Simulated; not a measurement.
Structures of MoSeS: which is lowest?

Plane-wave DFT with scalar-relativistic PAW potentials, cutoff 420 eV, Γ-centred meshes chosen by cell and gap, Gaussian smearing with energies taken to zero width. Every cell was relaxed (cell and atoms) in a run of its own, within the symmetry of its start. Functional: PBEsol.

Relaxed structures (starts from databases or built by putting these elements on another compound's sites):
A. P3m1, 6 atoms in the computed cell, a = 3.202 Å, c = 22.064 Å; sites (symmetry × multiplicity) Mo 3m. × 1 + 3m. × 1, Se 3m. × 1 + 3m. × 1, S 3m. × 1 + 3m. × 1; start: database
B. P-6m2, 6 atoms in the computed cell, a = 3.203 Å, c = 12.842 Å; sites (symmetry × multiplicity) Mo -6m2 × 1 + -6m2 × 1, Se 3m. × 2, S 3m. × 2; start: database

Problem. Rank them by energy. Could pressure change the order?

Solution.
```tsv
structure	group	E − E(lowest) (meV/atom)	V (Å³/atom)	gap on mesh (eV)
B	P-6m2	0.0	19.02	0.78
A	P3m1	6.1	32.66	0.88
```

B is lowest, 6 meV/atom under A. The lowest is also the densest of these, so pressure wouldn't bring one of the others in at first order. Other structures may lie lower than all of these, and vibrations aren't counted.

Each cell of MoSeS holds layers, and where no dispersion correction was added their binding is poorly described.

Timing: of two timed runs behind this (PBEsol cell relaxation; inputs of 6 atoms), the shorter took 2 min of wall time and the longer 2.7 min, on 2 threads of Arm Neoverse V1 or Arm Neoverse V2. Launch command: `dft run input.yaml --threads 2 --pin off --max-ram 5120MiB --backend cpu --events-out ev --progress --plain --runs-dir out`. The hosts were shared, and the program was a development build.
